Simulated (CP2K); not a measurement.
Al2O3:

```
Al O
1.0
     5.25244    0.00000    0.00000
     3.06136    4.26804    0.00000
     3.06136    1.57161    3.96815
Al O
4 6
Direct
  0.69320 0.69320 0.69320
  0.30680 0.30680 0.30680
  0.50000 0.50000 0.50000
  0.00000 0.00000 0.00000
  0.10797 0.39604 0.72036
  0.27964 0.89203 0.60396
  0.60396 0.27964 0.89203
  0.39604 0.72036 0.10797
  0.72036 0.10797 0.39604
  0.89203 0.60396 0.27964
```

Measurements of this composition are mostly on another form, of space group No. 167.

Base run:

* Program: CP2K 2026.2
* Functional: PBE
* Potentials or basis: POTENTIAL_UZH Al GTH-PBE-q3, O GTH-PBE-q6; TZVP-MOLOPT-PBE-GTH basis
* Density cutoff: 9524 eV
* k mesh: 5 × 5 × 5
* Occupations: fermi-dirac, width 0.05 eV
* Spin: no spin polarisation

Its results: band gap on the k mesh 6.04 eV, indirect (least direct gap 6.06 eV); pressure 7.0 GPa; largest force 0.191 eV/Å.

The run is repeated on the same cell with these changes: potentials or basis from POTENTIAL_UZH Al GTH-PBE-q3, O GTH-PBE-q6; TZVP-MOLOPT-PBE-GTH basis to POTENTIAL_UZH Al GTH-PBE-q3, O GTH-PBE-q6; ccGRB-D basis; basis sets from Al TZVP-MOLOPT-PBE-GTH-q3, O TZVP-MOLOPT-PBE-GTH-q6 to Al ccGRB-D-q3, O ccGRB-D-q6. What comes out?

Band gap on the k mesh 6.51 eV, indirect (least direct gap 6.53 eV); pressure 14.2 GPa; largest force 0.390 eV/Å.

Caveats: an odd mesh through Γ misses points on the zone boundary, where band edges often lie; the basis of atomic orbitals isn't converged, which shifts pressures, moduli and gaps.

Of two timed runs behind this (PBE single point; inputs of 10 atoms), the shorter took 1.8 min of wall time and the longer 2.6 min, on one thread of Arm Neoverse V1. Launch command: `OMP_NUM_THREADS=1 cp2k.psmp -i al2o3_scf.inp -o al2o3_scf.out`. The hosts were shared with other jobs, which can slow a run.
